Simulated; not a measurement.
How far is PAW off for P2W?

```xyz
6
Lattice="4.2500 -1.5840 0.0000 4.2500 1.5840 0.0000 -3.6613 0.0000 6.5066" Properties=species:S:1:pos:R:3 pbc="T T T"
P     1.0848    0.0000    0.1568
P     3.7539    0.0000    6.3498
P     3.6370    0.0000    2.5818
P     1.2017    0.0000    3.9248
W     6.0807    0.0000    1.9097
W    -1.2420    0.0000    4.5969
```

Atoms are numbered in the order listed.

The cell is COD entry 1537276, as deposited and not checked against the literature; nothing was relaxed.

Spin–orbit coupling is left out, though it moves levels of the heavy atoms by tenths of an eV or more.

All numbers are computed: DFT, PBE, PAW with the program's default frozen-core files, scalar-relativistic; DFT, PBE, all-electron PAW with datasets made for the crystal, scalar-relativistic; DFT, PBE, all-electron LAPW, scalar-relativistic.

For PAW: a Γ-centred 9×9×5 k mesh, Fermi–Dirac smearing of 0.03 eV, cutoff 420 eV, no spin polarisation. The crystal-made all-electron datasets (AE datasets) take a cutoff of 320 eV at this cell. LAPW targets a basis error of 1 meV/atom. The runs share mesh, smearing and spin set-up. Plane-wave (PAW) pressures include the program's estimate of the Pulay term.

Stress and pressure are positive in compression.

Levels count from the Fermi level.

| quantity | PAW | AE datasets | LAPW |
| --- | --- | --- | --- |
| pressure (GPa) | 3.35 | 3.36 | 3.36 |
| stress xx (GPa) | 2.86 | 2.86 | 2.86 |
| stress yy (GPa) | 3.38 | 3.40 | 3.40 |
| stress zz (GPa) | 3.81 | 3.81 | 3.82 |
| stress xz (GPa) | 0.18 | 0.17 | 0.17 |
| force on P1, z (eV/Å) | 0.022 | 0.024 | 0.024 |
| force on P3, z (eV/Å) | 0.122 | 0.122 | 0.122 |
| force on W5, x (eV/Å) | -0.048 | -0.049 | -0.049 |
| highest filled level at Γ (eV) | -0.309 | -0.309 | -0.309 |
| lowest empty level at Γ (eV) | 0.450 | 0.449 | 0.449 |
| highest filled level at C (eV) | -0.332 | -0.333 | -0.333 |
| lowest empty level at C (eV) | 0.088 | 0.088 | 0.088 |
| highest filled level at A (eV) | -1.048 | -1.047 | -1.047 |
| lowest empty level at A (eV) | 1.476 | 1.477 | 1.477 |

PAW's pressure differs from the LAPW value by about 0.01 GPa or less.

Cost: 3 timed runs behind this (inputs of 6 atoms) took 44 s to 2 min of wall time each, on 2 threads (processor not recorded). The program was a development build.
